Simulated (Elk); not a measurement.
# Density of states of LiHg

```
Li Hg
1.0
     3.30133    0.00000    0.00000
     0.00000    3.30133    0.00000
     0.00000    0.00000    3.30133
Li Hg
1 1
Direct
  0.50000 0.50000 0.50000
  0.00000 0.00000 0.00000
```

Conventional cell: a = 3.301 Å, b = 3.301 Å, c = 3.301 Å, α = 90.00°, β = 90.00°, γ = 90.00°. Li (atom 1) is surrounded by 8 Hg at 2.86 Å. Hg (atom 2) has 8 Li at 2.86 Å as nearest neighbours.

The cell is the one relaxed in the Materials Project (mp-2012), not relaxed further here; entries there can be hypothetical.

No spin–orbit coupling, which matters for the heavy atoms here.

Method: Elk 11.2.3 with local patches, DFT, PBE, all-electron APW+lo, Dirac cores, scalar-relativistic bands.

The runs use a Γ-centred 9×9×9 k mesh, Fermi–Dirac smearing of 0.0816 eV, R·Kmax = 8 on the mean sphere radius, lmax = 10, no spin polarisation; no run of a second program bears this one out, and levels, gaps and moments can depend on Elk's basis and start.

States per eV and cell, averaged over 0.4 eV, from -8.2 to 5.9 eV, with energies (bin centres) from the Fermi level; empty bins are left out. The partial columns, the largest 5 alone, are parts inside the muffin-tin spheres by angular momentum, or the part between the spheres (interstitial), summed over atoms of an element.

```tsv
E (eV)	total	Hg d	interstitial	Hg p	Hg s	Li p
-8.1	0.74	0.58	0.10	0.00	0.06	0.00
-7.7	6.11	5.21	0.62	0.02	0.23	0.02
-7.4	8.88	7.87	0.71	0.04	0.21	0.02
-7.0	7.43	6.90	0.38	0.03	0.11	0.01
-6.6	3.07	2.81	0.15	0.02	0.08	0.00
-6.2	0.75	0.51	0.10	0.01	0.11	0.00
-5.8	0.36	0.08	0.12	0.02	0.13	0.00
-5.4	0.39	0.08	0.13	0.02	0.16	0.01
-5.0	0.50	0.10	0.16	0.03	0.20	0.01
-4.7	0.60	0.12	0.19	0.03	0.25	0.01
-4.3	0.50	0.08	0.16	0.03	0.22	0.01
-3.9	0.42	0.05	0.14	0.03	0.19	0.01
-3.5	0.34	0.03	0.11	0.03	0.16	0.01
-3.1	0.29	0.02	0.10	0.03	0.14	0.01
-2.7	0.26	0.02	0.08	0.02	0.12	0.01
-2.3	0.19	0.01	0.06	0.02	0.09	0.00
-2.0	0.25	0.01	0.11	0.05	0.06	0.00
-1.6	0.36	0.01	0.18	0.09	0.05	0.01
-1.2	0.50	0.02	0.26	0.14	0.04	0.02
-0.8	0.70	0.03	0.38	0.21	0.03	0.03
-0.4	0.67	0.03	0.35	0.20	0.03	0.03
0.0	0.65	0.04	0.34	0.20	0.03	0.03
0.4	0.63	0.04	0.32	0.19	0.03	0.03
0.7	0.59	0.04	0.30	0.18	0.03	0.03
1.1	0.56	0.04	0.28	0.17	0.04	0.03
1.5	0.51	0.03	0.25	0.15	0.05	0.03
1.9	0.53	0.03	0.25	0.16	0.06	0.02
2.3	0.58	0.04	0.27	0.17	0.06	0.03
2.7	0.55	0.04	0.25	0.16	0.06	0.02
3.1	0.56	0.04	0.26	0.15	0.07	0.03
3.4	0.59	0.04	0.27	0.15	0.07	0.03
3.8	0.56	0.04	0.26	0.14	0.08	0.03
4.2	0.61	0.04	0.29	0.15	0.08	0.04
4.6	0.69	0.04	0.33	0.16	0.08	0.05
5.0	0.69	0.05	0.34	0.15	0.07	0.06
5.4	1.09	0.12	0.58	0.18	0.06	0.10
5.8	1.20	0.14	0.66	0.17	0.05	0.11
```

**Question.** Which of the resolved shells contributes most within 0.3 eV of the Fermi level?

**Answer.** Hg p, with 30 % of all states there; Hg d follows with 6 %.

**Question.** Where is the centre of the filled Hg d states between -15 eV and the top of the filled states?

**Answer.** -7.14 eV from the Fermi level.

Cost: the Elk run behind this (2 atoms in its input) took 65 s of wall time on one thread (processor not recorded). Launch command: `OMP_NUM_THREADS=1 elk`.
